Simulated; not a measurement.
**ZnCdSeS: a single-point run**

The task is a single-point run on ZnCdSeS. The structure is shown as the input types it.

Program: an electronic-structure code. Level of theory: density functional or hybrid calculation with the settings of its input, plane waves (as first typed). These are calculated values, not measurements.

## Step 1: The system as given

It takes space group P3m1 (No. 156, trigonal). The conventional cell has a = 4.043 Å, b = 4.043 Å, c = 6.773 Å, α = 90.00°, β = 90.00°, γ = 120.00°. Zn (site symmetry 3m) is surrounded by 3 S at 2.43 Å and 1 Se at 2.45 Å. Cd (site symmetry 3m) is surrounded by 1 S at 2.53 Å and 3 Se at 2.59 Å. Se (site symmetry 3m) has 1 Zn at 2.45 Å and 3 Cd at 2.59 Å as nearest neighbours. S (site symmetry 3m) is surrounded by 3 Zn at 2.43 Å and 1 Cd at 2.53 Å.

Coordinates:

```xyz
4
Lattice="4.0429 0.0000 0.0000 -2.0215 3.5013 0.0000 0.0000 0.0000 6.7730" Properties=species:S:1:pos:R:3 pbc="T T T"
Zn    0.0000    2.3342    6.7084
Cd    0.0000    0.0000    3.5103
Se    0.0000    2.3342    2.3804
S     0.0000    0.0000    6.0402
```

## Step 2: The calculation

input.yaml reads:

```yaml
crystal:
  lattice:
    - [4.0429329519, 0.0, 0.0]
    - [-2.0214664759, 3.5012826421, 0.0]
    - [0.0, 0.0, 6.7730407002]
  atoms:
    - { symbol: Zn, position: [0.3333333333, 0.6666666667, 0.9904576823] }
    - { symbol: Cd, position: [0.0, 0.0, 0.5182794058] }
    - { symbol: Se, position: [0.3333333333, 0.6666666667, 0.3514585101] }
    - { symbol: S, position: [0.0, 0.0, 0.8918044018] }
kpoints:
  mp_grid: { grid: [6, 6, 4] }
hamiltonian:
  xc: pbe
scf:
  occupations: { method: methfessel_paxton, width: 1.5 }
  n_extra_bands: 5
output:
  forces: true
  stress: true
  eigenvalues: true
```

Launch:

```console
> dft run input.yaml --threads 4 --pin off --max-ram 4608MiB --backend cpu --events-out ev --progress --plain --runs-dir out
```

**Question.** How will this run end, and is anything wrong with its input?

The run converged and reported no error. That alone doesn't make the input a sound one.

In the input, scf.occupations.method is methfessel_paxton; scf.occupations.width is 1.5. A smearing of this width stands for electrons at many thousands of kelvin; it empties bonding states and fills antibonding ones.

The test: delete scf.occupations.width (the default then holds) and set scf.occupations.method to fixed.

Of two timed runs behind this (inputs of 4 atoms), the shorter took 1.8 s of wall time and the longer 1.9 s, on 4 threads of Intel Xeon 6975P-C (Granite Rapids). For example: PBE single point, 1.8 s. The hosts were shared, so the times are rough. The program was a development build.
